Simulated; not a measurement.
# LiScS2: the band gap up the ladder of functionals

An exercise on one series of results from a longer session: the logs are not shown, and one member is left open.

The runs shown are made with an electronic-structure code. PAW datasets, plane waves. Computed at 0 K without zero-point motion; spin polarisation is off.

## The system as given

The cell was relaxed beforehand with r2SCAN.

The symmetry is R-3m (No. 166, trigonal); a = 3.690 Å, c = 18.230 Å in the conventional setting, 17.92 Å³ an atom. Near Li stand 6 S at 2.65 Å; near Sc stand 6 S at 2.58 Å; near S stand 3 Sc at 2.58 Å and 3 Li at 2.65 Å.

Coordinates:

```xyz
4
Lattice="1.8452 1.0653 6.0765 -1.8452 1.0653 6.0765 0.0000 -2.1306 6.0765" Properties=species:S:1:pos:R:3 pbc="T T T"
Li    0.0000    0.0000    0.0000
Sc    0.0000    0.0000    9.1148
S     0.0000    0.0000   13.7343
S     0.0000    0.0000    4.4954
```

Set-up of the first run:

input.yaml reads:

```yaml
crystal:
  lattice:
    - [1.8451763491, 1.0653130618, 6.0765451381]
    - [-1.8451763491, 1.0653130618, 6.0765451381]
    - [0.0, -2.1306261237, 6.0765451381]
  atoms:
    - { symbol: Li, position: [0.0, 0.0, 0.0] }
    - { symbol: Sc, position: [0.5, 0.5, 0.5] }
    - { symbol: S, position: [0.7534038902, 0.7534038902, 0.7534038902] }
    - { symbol: S, position: [0.2465961098, 0.2465961098, 0.2465961098] }
kpoints:
  mp_grid: { grid: [8, 8, 8] }
  band_path:
    path:
      - [[0.0, 0.0, 0.0], [0.5, 0.5, 0.5], [0.8128429639178, 0.1871570360822, 0.5]]
      - [[0.5, -0.1871570360822, 0.1871570360822], [0.5, -8.953422045303e-18, -7.963241496671e-17], [0.0, 0.0, 0.0], [0.3435785180411, -0.3435785180411, 4.776901681358e-35]]
      - [[0.6564214819589, -8.858583701202e-17, 0.3435785180411], [0.5, -8.858583701202e-17, 0.5], [0.0, 0.0, 0.0]]
    npoints: 10
hamiltonian:
  xc: pbe
scf:
  occupations: { method: fermi_dirac, width: 0.02 }
  n_extra_bands: 5
output:
  forces: true
  stress: true
  eigenvalues: true
  write_density: true
  write_potential: true
  elf: true
  volumetric_format: npy
```

Launch:

```sh
$ dft run input.yaml --threads 2 --pin off --max-ram 2211MiB --backend cpu --events-out ev --progress --plain --runs-dir out
```

Among the steps run: PBE bands along the symmetry lines; r2SCAN at the same geometry; Single point with HSE06; PBE0 at the same geometry; LDA; One-shot GW from PBE; Quasiparticle levels, G0W0@PBE; DDH-PBE0 at the same geometry; LC-ωPBE; Single point with Hartree-Fock.

One of the session's tables, all rows but one given; the rest of the session is left out.

| level | gap (eV) |
| --- | --- |
| PBE | 1.51 |
| r2SCAN | 1.87 |
| HSE06 | ? |
| PBE0 | 3.21 |
| LDA | 1.35 |
| G0W0@PBE (213 empty bands) | 2.95 |
| G0W0@PBE (531 empty bands) | 3.02 |
| DDH-PBE0 | 2.48 |
| LC-ωPBE | 7.27 |
| Hartree-Fock | 9.15 |

Q: Estimate the row for HSE06 from the others.

**Answer.** gap (eV): 2.52. In the column «gap (eV)» it lies between DDH-PBE0 (2.48) and G0W0@PBE (213 empty bands) (2.95).

Meshes: PBE 8×8×8, r2SCAN 8×8×8, HSE06 6×6×6, PBE0 6×6×6, LDA 8×8×8, DDH-PBE0 6×6×6, LC-ωPBE 6×6×6, Hartree-Fock 6×6×6.

LDA gives the least gap, 1.35 eV, and Hartree-Fock the largest, 9.15 eV. PBE reaches 50 % of the G0W0@PBE value, and r2SCAN 62 %. PBE0 lies 0.70 eV above HSE06, which differs from it by screening the long-range exchange. Hartree-Fock lies above G0W0@PBE by 6.1 eV. No extrapolation in bands, cutoff or mesh was made for G0W0.

To keep in mind: Warnings in the runs' records: stress scf threshold loose, stress exchange threshold loose.

Cost: 10 timed runs behind this (inputs of 4 atoms) needed 2.5 s to 5.9 min of wall time each (median 1.8 min), on 2 threads of Intel Xeon 6975P-C (Granite Rapids). Among them: LDA single point, 2.5 s; PBE band structure, 3.2 s; r2SCAN single point, 5.5 s; LC-wPBE single point, 62 s; HSE06 single point, 3.6 min; PBE0 single point, 3.8 min. Each time covers all that its run computed. The hosts were shared, and the program was a development build.
